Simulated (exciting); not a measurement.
# HfS2 (P-3m1) in exciting: settings compared, part 3 of 3

exciting sodium. The steps go on from the part before.

**5. Band structure, PBE**

The input, input.xml:

```xml
<input>
  <title>HfS2</title>
  <structure speciespath="./" tshift="false">
    <crystal scale="1">
      <basevect>6.877968485811 0.000000000000 0.000000000000</basevect>
      <basevect>-3.438984242905 5.956495435095 0.000000000000</basevect>
      <basevect>0.000000000000 0.000000000000 11.443354598862</basevect>
    </crystal>
    <species speciesfile="Hf.xml" rmt="2.3">
      <atom coord="0.000000000000 0.000000000000 0.000000000000"/>
    </species>
    <species speciesfile="S.xml" rmt="1.9">
      <atom coord="0.333333333300 0.666666666700 0.236047950000"/>
      <atom coord="0.666666666700 0.333333333300 0.763952050000"/>
    </species>
  </structure>
  <groundstate do="fromscratch" ngridk="8 8 5" rgkmax="7.5" gmaxvr="14" lmaxapw="10" lmaxmat="10" lmaxvr="8" xctype="GGA_PBE" stype="Fermi Dirac" swidth="0.00183747" nempty="16" ValenceRelativity="iora*" epsengy="1e-05" epspot="1e-05" maxscl="60" outputlevel="normal"/>
  <properties>
    <bandstructure>
      <plot1d>
        <path steps="80">
          <point coord="0 0 0" label="G"/>
          <point coord="0.5 0 0" label="M"/>
          <point coord="0.3333333333 0.3333333333 0" label="K"/>
          <point coord="0 0 0" label="G"/>
          <point coord="0 0 0.5" label="A"/>
          <point coord="0.5 0 0.5" label="L"/>
          <point coord="0.3333333333 0.3333333333 0.5" label="H"/>
          <point coord="0 0 0.5" label="A" breakafter="true"/>
          <point coord="0.5 0 0.5" label="L"/>
          <point coord="0.5 0 0" label="M" breakafter="true"/>
          <point coord="0.3333333333 0.3333333333 0" label="K"/>
          <point coord="0.3333333333 0.3333333333 0.5" label="H"/>
        </path>
      </plot1d>
    </bandstructure>
  </properties>
</input>
```

Launch:

```console
$ OMP_NUM_THREADS=1 exciting_smp
```

Results (log left out):

```yaml
Free_energy: -432563.0906 eV
Band_gap_on_the_k_mesh: 1.20 eV, indirect (least direct gap 1.92 eV)
Band_gap_along_the_path: 1.18 eV, indirect (least direct gap 1.97 eV)
All_electrons_inside_the_program's_atomic_spheres: Hf 69.06; S 13.61 (radii Hf 2.3, S 1.9 bohr)
```

Levels at the corners of the path, in eV from the valence-band top:
| point | band 16 | band 17 | band 18 | band 19 | band 20 | band 21 | band 22 | band 23 |
| --- | --- | --- | --- | --- | --- | --- | --- | --- |
| Γ | -2.76 | -0.05 | -0.03 | -0.03 | 2.02 | 2.02 | 2.70 | 5.52 |
| M | -2.45 | -2.39 | -1.74 | -1.23 | 1.32 | 4.06 | 4.07 | 6.38 |
| K | -3.45 | -2.03 | -2.03 | -1.62 | 2.62 | 3.74 | 3.74 | 5.74 |
| Γ | -2.76 | -0.05 | -0.03 | -0.03 | 2.02 | 2.02 | 2.70 | 5.52 |
| A | -2.74 | -1.58 | -0.12 | -0.12 | 1.99 | 1.99 | 2.95 | 5.89 |
| L | -2.55 | -2.28 | -1.06 | -0.90 | 1.18 | 4.05 | 4.10 | 5.87 |
| H | -3.60 | -2.02 | -1.76 | -1.76 | 2.78 | 3.45 | 3.45 | 6.24 |
| A | -2.74 | -1.58 | -0.12 | -0.12 | 1.99 | 1.99 | 2.95 | 5.89 |
| L | -2.55 | -2.28 | -1.06 | -0.90 | 1.18 | 4.05 | 4.10 | 5.87 |
| M | -2.45 | -2.39 | -1.74 | -1.23 | 1.32 | 4.06 | 4.07 | 6.38 |
| K | -3.45 | -2.03 | -2.03 | -1.62 | 2.62 | 3.74 | 3.74 | 5.74 |
| H | -3.60 | -2.02 | -1.76 | -1.76 | 2.78 | 3.45 | 3.45 | 6.24 |

Caveat: spin-orbit coupling is left out, which moves the levels of the heavy elements.

**6. Band structure, LDA**

Changes to input.xml since step 5:

```diff
@@ -16,3 +16,3 @@
   </structure>
-  <groundstate do="fromscratch" ngridk="8 8 5" rgkmax="7.5" gmaxvr="14" lmaxapw="10" lmaxmat="10" lmaxvr="8" xctype="GGA_PBE" stype="Fermi Dirac" swidth="0.00183747" nempty="16" ValenceRelativity="iora*" epsengy="1e-05" epspot="1e-05" maxscl="60" outputlevel="normal"/>
+  <groundstate do="fromscratch" ngridk="8 8 5" rgkmax="7.5" gmaxvr="14" lmaxapw="10" lmaxmat="10" lmaxvr="8" xctype="LDA_PW" stype="Fermi Dirac" swidth="0.00183747" nempty="16" ValenceRelativity="iora*" epsengy="1e-05" epspot="1e-05" maxscl="60" outputlevel="high"/>
   <properties>
@@ -36,2 +36,33 @@
     </bandstructure>
+    <dos nwdos="300" winddos="-0.6 0.5" inttype="tetra" ngrdos="100" nsmdos="2"/>
+    <chargedensityplot>
+      <plot3d>
+        <box grid="19 19 31">
+          <origin coord="0 0 0"/>
+          <point coord="1 0 0"/>
+          <point coord="0 1 0"/>
+          <point coord="0 0 1"/>
+        </box>
+      </plot3d>
+    </chargedensityplot>
+    <elfplot>
+      <plot3d>
+        <box grid="19 19 31">
+          <origin coord="0 0 0"/>
+          <point coord="1 0 0"/>
+          <point coord="0 1 0"/>
+          <point coord="0 0 1"/>
+        </box>
+      </plot3d>
+    </elfplot>
+    <exccplot>
+      <plot3d>
+        <box grid="19 19 31">
+          <origin coord="0 0 0"/>
+          <point coord="1 0 0"/>
+          <point coord="0 1 0"/>
+          <point coord="0 0 1"/>
+        </box>
+      </plot3d>
+    </exccplot>
   </properties>
```

Potentials or basis: all-electron LAPW+lo, shipped species files, valence relativity iora*.

Launch:

```console
$ OMP_NUM_THREADS=1 exciting_smp
```

Hardware: 1 thread of Arm Neoverse V2, shared host.

The run converged. Its results:

- Free energy: -432252.7944 eV
- Band gap on the k mesh: 1.04 eV, indirect (least direct gap 1.76 eV)
- Band gap along the path: 1.02 eV, indirect (least direct gap 1.82 eV)
- All electrons inside the program's atomic spheres: Hf 69.09; S 13.59 (radii Hf 2.3, S 1.9 bohr)

Levels at the corners of the path, in eV from the valence-band top:
| point | band 16 | band 17 | band 18 | band 19 | band 20 | band 21 | band 22 | band 23 |
| --- | --- | --- | --- | --- | --- | --- | --- | --- |
| Γ | -2.79 | -0.06 | -0.02 | -0.02 | 1.85 | 1.85 | 2.52 | 5.18 |
| M | -2.48 | -2.45 | -1.78 | -1.24 | 1.18 | 3.88 | 3.88 | 6.15 |
| K | -3.50 | -2.06 | -2.06 | -1.64 | 2.44 | 3.60 | 3.60 | 5.58 |
| Γ | -2.79 | -0.06 | -0.02 | -0.02 | 1.85 | 1.85 | 2.52 | 5.18 |
| A | -2.77 | -1.67 | -0.11 | -0.11 | 1.82 | 1.82 | 2.78 | 5.82 |
| L | -2.59 | -2.32 | -1.05 | -0.90 | 1.02 | 3.87 | 3.92 | 5.64 |
| H | -3.65 | -2.06 | -1.78 | -1.78 | 2.61 | 3.29 | 3.29 | 6.11 |
| A | -2.77 | -1.67 | -0.11 | -0.11 | 1.82 | 1.82 | 2.78 | 5.82 |
| L | -2.59 | -2.32 | -1.05 | -0.90 | 1.02 | 3.87 | 3.92 | 5.64 |
| M | -2.48 | -2.45 | -1.78 | -1.24 | 1.18 | 3.88 | 3.88 | 6.15 |
| K | -3.50 | -2.06 | -2.06 | -1.64 | 2.44 | 3.60 | 3.60 | 5.58 |
| H | -3.65 | -2.06 | -1.78 | -1.78 | 2.61 | 3.29 | 3.29 | 6.11 |

States per cell in windows of 1 eV (zero at the valence-band top; states under -8 eV left out):
```tsv
from (eV)	total
-8.0	0.00
-7.0	0.00
-6.0	0.00
-5.0	1.35
-4.0	2.66
-3.0	3.59
-2.0	2.74
-1.0	1.50
0.0	0.05
1.0	1.29
2.0	1.54
3.0	2.73
4.0	0.55
5.0	2.63
6.0	1.75
7.0	2.68
```

Caveat: the tetrahedron DOS on this energy grid can lose part of the weight of narrow d or f bands; spin-orbit coupling is left out, which moves the levels of the heavy elements.

**7. The runs side by side**

```csv
task,level,smearing,outputlevel,epsengy,epspot,maxscl,rgkmax,gap on the mesh (eV)
real-space fields,BLYP,fermi-dirac 0.1 eV,normal,1e-06 Ha,1e-06 Ha,80,6.5,1.24
band structure,RPBE,methfessel-paxton 0.0272 eV,low,1e-06 Ha,1e-06 Ha,80,6.5,1.26
electric field gradients,XPBE+TS,methfessel-paxton 0.05 eV,low,1e-06 Ha,1e-06 Ha,80,7.5,1.23
band structure,PBE,fermi-dirac 0.05 eV,normal,1e-05 Ha,1e-05 Ha,60,7.5,1.20
band structure,LDA,fermi-dirac 0.05 eV,high,1e-05 Ha,1e-05 Ha,60,7.5,1.04
```

Alike in all rows: potentials or basis all-electron LAPW+lo, shipped species files, valence relativity iora*; no spin polarisation; cell as given; k mesh 8 × 8 × 5.

On the cell as given the gap runs from 1.02 eV (LDA) to 1.24 eV (RPBE).

Caveats: spin-orbit coupling is left out, which moves the levels of the heavy elements; an odd mesh through Γ misses points on the zone boundary, where band edges often lie (some runs); the tetrahedron DOS on this energy grid can lose part of the weight of narrow d or f bands (some runs); the dispersion energy is computed afterwards and isn't part of the total energy (some runs); EFG.OUT prints the tensor in atomic units and with the sign opposite to the usual one (some runs).

Compare energies only between runs with the same functional and basis.

**8. Against experiment**

Step 2. The gap isn't set beside the measured one, since this odd mesh misses points on the zone boundary.

Step 3. Against the measured gap of HfS2, 1.96 eV (indirect; quoted in “Stress-Tuned Optical Transitions in Layered 1T-MX2 (M=Hf, Zr, Sn; X=S, Se) Crystals”, 2022, pmc:9565717), the calculated 1.24 eV is off by -0.72 eV. Spin-orbit coupling on Hf is left out. The value is that of RPBE, without temperature or zero-point motion. Semilocal functionals fall short of measured gaps as a rule. The cell is a database's relaxed one, not the measured one, which moves gaps too.

Step 4. The gap isn't set beside the measured one, since this odd mesh misses points on the zone boundary.

Step 5. Against the measured gap of HfS2, 1.96 eV (indirect; quoted in “Stress-Tuned Optical Transitions in Layered 1T-MX2 (M= Hf, Zr, Sn; X= S, Se) Crystals”, 2022, arxiv:2210.12074), the calculated 1.18 eV is off by -0.78 eV. Spin-orbit coupling on Hf is left out. The value is that of PBE, without temperature or zero-point motion. Semilocal functionals fall short of measured gaps as a rule. The cell is a database's relaxed one, not the measured one, which moves gaps too.

Step 6. A measured gap of HfS2 is 1.96 eV (indirect; quoted in “Stress-Tuned Optical Transitions in Layered 1T-MX2 (M= Hf, Zr, Sn; X= S, Se) Crystals”, 2022, arxiv:2210.12074); the calculated 1.02 eV misses it by -0.94 eV. Spin-orbit coupling on Hf is left out. The value is that of LDA, without temperature or zero-point motion. Semilocal functionals fall short of measured gaps as a rule. The cell is a database's relaxed one, not the measured one, which moves gaps too.
